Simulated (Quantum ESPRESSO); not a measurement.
SnS: equation of state with LDA

SnS:

```
Sn S
1.0
     2.07400   -5.74000    0.00000
     2.07400    5.74000    0.00000
     0.00000    0.00000    4.17700
Sn S
2 2
Direct
  0.12000 0.88000 0.75000
  0.88000 0.12000 0.25000
  0.34900 0.65100 0.75000
  0.65100 0.34900 0.25000
```

Measurements of this composition are mostly on another form, of space group No. 62.

```yaml
Program: Quantum ESPRESSO 7.5
Task: equation of state
Functional: LDA
Potentials_or_basis: GBRV 1.5 LDA
Cutoff: 925 eV
Density_cutoff: 7401 eV
k_mesh: 5 × 5 × 5
Occupations: fermi-dirac, width 0.05 eV
Spin: no spin polarisation
```

| Property | Result |
| --- | --- |
| Equilibrium volume | 22.43 Å³/atom (rough: see the caveat) |
| Bulk modulus at fixed shape and positions | 70 GPa (rough) |

Energy against volume, from the lowest point:
```
volume (Å³/atom)  energy (meV/atom)
          23.371               0.00
          23.869              10.02
          24.366              23.48
          24.863              39.97
          25.360              59.16
          25.858              80.76
          26.355             104.46
```

All runs of the series together: 11 min on 2 threads of Arm Neoverse V1, on a shared host.

Caveat: the minimum lies near or beyond the end of the volumes run; the cell was scaled at fixed shape and fractional positions, which overstates the stiffness of a crystal with free parameters, most of all of layers and chains; the cell was measured hot, at 905 K.
